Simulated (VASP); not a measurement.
# CsH (Pm-3m) in VASP: settings compared

One crystal, CsH, is run at these levels: RPBE, LDA, PBE; tasks: single point.

Program: VASP 6.6.1. These are calculated values, not measurements. Logs are shortened: lines on timing, memory, paths and dates and some standing lists are left out, and cuts for length are marked.

### 1 The crystal as given

The structure is cubic, space group Pm-3m (No. 221). The conventional cell has a = 3.818 Å, b = 3.818 Å, c = 3.818 Å, α = 90.00°, β = 90.00°, γ = 90.00°. Cs (site symmetry m-3m) has 8 H at 3.31 Å as nearest neighbours. Around H (site symmetry m-3m) lie 8 Cs at 3.31 Å.

The cell comes from a database or a generator and needn't be the stable form of this composition.

### 2 Single point, RPBE

The input, run.py:

```python
from ase.calculators.vasp import Vasp
from ase.dft.bandgap import bandgap
from ase.spacegroup import crystal

atoms = crystal(
    ['Cs', 'H'],
    basis=[[0.0, 0.0, 0.0], [0.5, 0.5, 0.5]],
    spacegroup=221,
    setting=1,
    cellpar=[3.81840854, 3.81840854, 3.81840854, 90.0, 90.0, 90.0],
    primitive_cell=True,
)
calc = Vasp(
    directory='calc',
    xc='rpbe',
    pp='PBE',
    setups='gw',
    prec='Accurate',
    encut=550,
    ediff=1e-06,
    ismear=0,
    sigma=0.05,
    lreal=False,
    lasph=True,
    nelm=60,
    algo='Normal',
    isif=2,
    lwave=False,
    lcharg=True,
    lelf=True,
    lvhar=True,
    kpts=[7, 7, 7],
    gamma=True,
    nbands=12,
)
atoms.calc = calc

print('energy (eV):', atoms.get_potential_energy())
print('free energy (eV):', atoms.get_potential_energy(force_consistent=True))
print('forces (eV/A):')
print(atoms.get_forces())
print('stress (eV/A^3, Voigt):', atoms.get_stress())
print('Fermi level (eV):', calc.get_fermi_level())
gap, top, bottom = bandgap(calc)
print('band gap (eV):', gap, 'from (spin, k, band)', top, 'to', bottom)
```

Potentials or basis: VASP PAW PBE potentials, release 64 (Cs_sv_GW, H_GW).

Run with:

```bash
$ python run.py
```

What it wrote:

```text
energy (eV): -5.87571794
free energy (eV): -5.87571794
forces (eV/A):
[[0. 0. 0.]
 [0. 0. 0.]]
stress (eV/A^3, Voigt): [-0.0101405 -0.0101405 -0.0101405 -0.        -0.         0.       ]
Fermi level (eV): 1.91251423
band gap (eV): 3.2677999999999994 from (spin, k, band) (0, np.int64(19), np.int64(4)) to (0, np.int64(3), np.int64(5))
```

OUTCAR:

```text
ENCUT = 550.000000
   EDIFF = 1.00e-06
   GGA = RP
   PREC = Accurate
   ISIF = 2
   ISMEAR = 0
   NELM = 60
   LASPH = .TRUE.
   LREAL = .FALSE.

 ion  position               nearest neighbor table
   1  0.000  0.000  0.000-
   2  0.500  0.500  0.500-

  LATTYP: Found a simple cubic cell.
 ALAT       =     3.8184085400

  Lattice vectors:

 A1 = (   3.8184085400,   0.0000000000,   0.0000000000)
 A2 = (   0.0000000000,   3.8184085400,   0.0000000000)
 A3 = (   0.0000000000,   0.0000000000,   3.8184085400)

Analysis of symmetry for initial positions (statically):
=====================================================================
 Subroutine PRICEL returns:
 Original cell was already a primitive cell.

 Routine SETGRP: Setting up the symmetry group for a
 simple cubic supercell.

 Subroutine GETGRP returns: Found 48 space group operations
 (whereof 48 operations were pure point group operations)
 out of a pool of 48 trial point group operations.

The static configuration has the point symmetry O_h .

Analysis of symmetry for dynamics (positions and initial velocities):
=====================================================================
 Subroutine PRICEL returns:
 Original cell was already a primitive cell.

 Routine SETGRP: Setting up the symmetry group for a
 simple cubic supercell.

 Subroutine GETGRP returns: Found 48 space group operations
 (whereof 48 operations were pure point group operations)
 out of a pool of 48 trial point group operations.

The dynamic configuration has the point symmetry O_h .

 Subroutine INISYM returns: Found 48 space group operations
 (whereof 48 operations are pure point group operations),
 and found     1 'primitive' translations

----------------------------------------------------------------------------------------

                                     Primitive cell

  volume of cell :      55.6733

  direct lattice vectors                    reciprocal lattice vectors
     3.818408540  0.000000000  0.000000000     0.261889211  0.000000000  0.000000000
     0.000000000  3.818408540  0.000000000     0.000000000  0.261889211  0.000000000
     0.000000000  0.000000000  3.818408540     0.000000000  0.000000000  0.261889211

  length of vectors
     3.818408540  3.818408540  3.818408540     0.261889211  0.261889211  0.261889211

  position of ions in fractional coordinates (direct lattice)
     0.000000000  0.000000000  0.000000000
     0.500000000  0.500000000  0.500000000

  ion indices of the primitive-cell ions
   primitive index   ion index
                 1           1
                 2           2

----------------------------------------------------------------------------------------

 KPOINTS: KPOINTS created by Atomic Simulation Env

Automatic generation of k-mesh.
 Grid dimensions read from file:
 generate k-points for:    7    7    7

 Generating k-lattice:

  Cartesian coordinates                     Fractional coordinates (reciprocal lattice)
     0.037412744  0.000000000  0.000000000     0.142857143  0.000000000  0.000000000
     0.000000000  0.037412744  0.000000000     0.000000000  0.142857143  0.000000000
     0.000000000  0.000000000  0.037412744     0.000000000  0.000000000  0.142857143

  Length of vectors
     0.037412744  0.037412744  0.037412744

  Shift w.r.t. Gamma in fractional coordinates (k-lattice)
     0.000000000  0.000000000  0.000000000

 Subroutine IBZKPT returns following result:
 ===========================================

 Found     20 irreducible k-points:

 Following reciprocal coordinates:
            Coordinates               Weight
  0.000000  0.000000  0.000000      1.000000
  0.142857  0.000000  0.000000      6.000000
  0.285714  0.000000  0.000000      6.000000
  0.428571  0.000000  0.000000      6.000000
  0.142857  0.142857  0.000000     12.000000
  0.285714  0.142857  0.000000     24.000000
[... 12 lines left out ...]
  0.428571  0.428571  0.285714     24.000000
  0.428571  0.428571  0.428571      8.000000
   k-points           NKPTS =     20   k-points in BZ     NKDIM =     20   number of bands    NBANDS=     12
   number of dos      NEDOS =    301   number of ions     NIONS =      2
   total plane-waves  NPLWV =  27000
   dimension x,y,z NGX =    30 NGY =   30 NGZ =   30
   dimension x,y,z NGXF=    60 NGYF=   60 NGZF=   60
   ions per type =               1   1
   NGX,Y,Z   is equivalent  to a cutoff of  13.06, 13.06, 13.06 a.u.
   NGXF,Y,Z  is equivalent  to a cutoff of  26.12, 26.12, 26.12 a.u.
 SYSTEM =  unknown system
   PREC   = accura    normal or accurate (medium, high low for compatibility)
   ISTART =      0    job   : 0-new  1-cont  2-samecut
   ICHARG =      2    charge: 1-file 2-atom 10-const
   ISPIN  =      1    spin polarized calculation?
   LNONCOLLINEAR =      F non collinear calculations
   LSORBIT =      F    spin-orbit coupling
   LASPH  =      T    aspherical Exc in radial PAW
   ENCUT  =  550.0 eV  40.42 Ry    6.36 a.u.   7.30  7.30  7.30*2*pi/ulx,y,z
   NELM   =     60;   NELMIN=  2; NELMDL= -5     # of ELM steps
   EDIFF  = 0.1E-05   stopping-criterion for ELM
   LREAL  =      F    real-space projection
   EDIFFG = 0.1E-04   stopping-criterion for IOM
   NSW    =      0    number of steps for IOM
   IBRION =     -1    ionic relax: 0-MD 1-quasi-New 2-CG
   NFREE  =      0    steps in history (QN), initial steepest desc. (CG)
   ISIF   =      2    stress and relaxation
   ISYM   =      2    0-nonsym 1-usesym 2-fastsym
   POTIM  = 0.5000    time-step for ionic-motion
   TEBEG  =    0.0;   TEEND  =   0.0 temperature during run
   PSTRESS=    0.0 pullay stress
   NELECT =      10.0000    total number of electrons
   NUPDOWN=      -1.0000    fix difference up-down
   EMIN   =  10.00;   EMAX   =-10.00  energy-range for DOS
   EFERMI =   0.00;   METHOD = LEGACY
   ISMEAR =     0;   SIGMA  =   0.05  broadening in eV -4-tet -1-fermi 0-gaus
   EFERMI_NEDOS =   21; number of points for ismear=-14 and -15
   IALGO  =     38    algorithm
   IMIX   =      4    mixing-type and parameters
     AMIX     =   0.40;   BMIX     =  1.00
     AMIX_MAG =   1.60;   BMIX_MAG =  1.00
  volume/ion in A,a.u.               =      27.84       187.85
  Fermi-wavevector in a.u.,A,eV,Ry     =   0.923689  1.745519 11.608509  0.853201
  Thomas-Fermi vector in A             =   2.049353
   LORBIT       =      0    0 simple, 1 ext, 2 COOP (PROOUT), +10 PAW based schemes
   GGA     = RP    functional components
   LHFCALC =     F    Hartree Fock is set to
   AEXX    =    0.0000 exact exchange contribution
   IVDW    =     0    specifies the selected vdW correction
   LEPSILON=     F    determine dielectric tensor
   LRPA    =     F    only Hartree local field effects (RPA)
 non-spin polarized calculation
 Gauss-broadening in eV      SIGMA  =   0.05
  energy-cutoff  :      550.00
  volume of cell :       55.67
 maximum number of plane-waves:      1647
 NGX is ok and might be reduce to    30
   NGX = 15   NGY = 15   NGZ = 15

 number of electron      10.0000001 magnetization

 Free energy of the ion-electron system (eV)
  ---------------------------------------------------
  ext. energy  EPLUGINS =         0.00000000
  ---------------------------------------------------
  free energy    TOTEN  =        -5.87571794 eV

  energy without entropy =       -5.87571794  energy(sigma->0) =       -5.87571794

 E-fermi :   1.9125     XC(G=0):  -7.6851

 val. band max:        1.6809125690   @ k =   0.4286   0.4286   0.4286
 cond. band min:       4.9487181222   @ k =   0.4286   0.0000   0.0000
 fundamental gap:      3.2678055532
 Fermi energy:         1.9125142343

 k-point     1 :       0.0000    0.0000    0.0000
  band No.  band energies     occupation
      1     -19.8981      2.00000
      2      -6.0072      2.00000
      3      -6.0072      2.00000
      4      -6.0072      2.00000
      5       0.0521      2.00000
      6       5.4570      0.00000
      7       5.4570      0.00000
      8       9.2359      0.00000
      9      11.3750      0.00000
     10      11.3750      0.00000
     11      11.3750      0.00000
     12      11.9328      0.00000
[... 271 lines left out ...]
 k-point    20 :       0.4286    0.4286    0.4286
  band No.  band energies     occupation
      1     -19.4832      2.00000
      2      -6.9285      2.00000
      3      -6.9152      2.00000
      4      -6.9152      2.00000
      5       1.6809      2.00000
      6       5.0132      0.00000
      7       5.0132      0.00000
      8       5.4822      0.00000
      9      11.8454      0.00000
     10      11.8454      0.00000
     11      12.4574      0.00000
     12      14.9919      0.00000

------------------------ aborting loop because EDIFF is reached ----------------------------------------

  FORCE on cell =-STRESS in cart. coord.  units (eV):
  Direction    XX          YY          ZZ          XY          YZ          ZX
  --------------------------------------------------------------------------------------
  -------------------------------------------------------------------------------------
  Total        0.5645551      0.5645551      0.5645551     -0.0000000     -0.0000000      0.0000000
  in kB       16.2468710     16.2468710     16.2468710     -0.0000000     -0.0000000      0.0000000
  external PRESSURE =      16.2468710 kB  Pullay stress =       0.0000000 kB

 VOLUME and BASIS-vectors are now :
 -----------------------------------------------------------------------------
  energy-cutoff  :      550.00
  volume of cell :       55.67
      direct lattice vectors                 reciprocal lattice vectors
     3.818408540  0.000000000  0.000000000     0.261889211  0.000000000  0.000000000
     0.000000000  3.818408540  0.000000000     0.000000000  0.261889211  0.000000000
     0.000000000  0.000000000  3.818408540     0.000000000  0.000000000  0.261889211

 POSITION                                       TOTAL-FORCE (eV/Angst)
 -----------------------------------------------------------------------------------
      0.00000      0.00000      0.00000         0.000000      0.000000      0.000000
      1.90920      1.90920      1.90920         0.000000      0.000000      0.000000
 -----------------------------------------------------------------------------------
    total drift:                                0.000000     -0.000000     -0.000000

  FREE ENERGIE OF THE ION-ELECTRON SYSTEM (eV)
  ---------------------------------------------------
  free  energy   TOTEN  =        -5.8757179356 eV

  energy  without entropy=       -5.8757179356  energy(sigma->0) =       -5.87571794
```

INCAR:

```text
ENCUT = 550.000000
SIGMA = 0.050000
EDIFF = 1.00e-06
ALGO = Normal
GGA = RP
PREC = Accurate
ISIF = 2
ISMEAR = 0
NBANDS = 12
NELM = 60
LASPH = .TRUE.
LCHARG = .TRUE.
LELF = .TRUE.
LVHAR = .TRUE.
LWAVE = .FALSE.
LREAL = .FALSE.
```

Run time: 24 s. Hardware: 1 thread of Intel Xeon 6975P-C (Granite Rapids), shared host; peak memory 0.18 GiB.

Results:

* Free energy: -5.8757 eV
* Pressure: 1.6 GPa
* Band gap on the k mesh: 3.27 eV, indirect (least direct gap 3.33 eV)

Levels at points of the mesh, in eV from the valence-band top:
```tsv
k point	band 1	band 2	band 3	band 4	band 5	band 6	band 7	band 8	band 9	band 10
(0.00, 0.00, 0.00)	-21.58	-7.69	-7.69	-7.69	-1.63	3.78	3.78	7.56	9.69	9.69
```

Caveat: the PAW data sets were made with another functional, which shifts forces and pressure a little; spin-orbit coupling is left out, which moves the levels of the heavy elements; an odd mesh through Γ misses points on the zone boundary, where band edges often lie.

### 3 Single point, LDA

The input, INCAR:

```
SYSTEM = CsH
  ALGO = Normal
  EDIFF = 1E-6
  ENCUT = 520
  ISIF = 2
  ISMEAR = 0
  LASPH = .True.
  LCHARG = .False.
  LREAL = .False.
  LWAVE = .False.
  NELM = 60
  PREC = Accurate
  SIGMA = 0.02
```

The input, KPOINTS:

```
k-points
0
Gamma
  7 7 7
  0 0 0
```

The input, POSCAR:

```
CsH
1.0
    3.8184085400      0.0000000000      0.0000000000
    0.0000000000      3.8184085400      0.0000000000
    0.0000000000      0.0000000000      3.8184085400
Cs H
1 1
Direct
    0.0000000000      0.0000000000      0.0000000000
    0.5000000000      0.5000000000      0.5000000000
```

Potentials or basis: VASP PAW LDA potentials, release 64 (Cs_sv, H).

Run with:

```bash
$ cat potpaw_LDA.64/Cs_sv/POTCAR potpaw_LDA.64/H/POTCAR > POTCAR
$ mpirun -np 1 vasp_std > vasp.out
```

It took 5.9 s on 1 thread of Intel Xeon Platinum 8259CL at 2.50GHz (Skylake/Cascade Lake), shared host; peak memory 0.14 GiB.

It converged, with:

```
Free energy            : -4.9055 eV
Pressure               : -1.9 GPa
Band gap on the k mesh : 2.73 eV, indirect (least direct gap 2.86 eV)
```

Levels at points of the mesh, in eV from the valence-band top:
```csv
k point,band 3,band 4,band 5,band 6,band 7,band 8
"(0.00, 0.00, 0.00)",-7.65,-7.65,-1.85,3.34,3.34,7.25
```

Caveat: spin-orbit coupling is left out, which moves the levels of the heavy elements; an odd mesh through Γ misses points on the zone boundary, where band edges often lie.

(Part 1 of 2 ends here.)
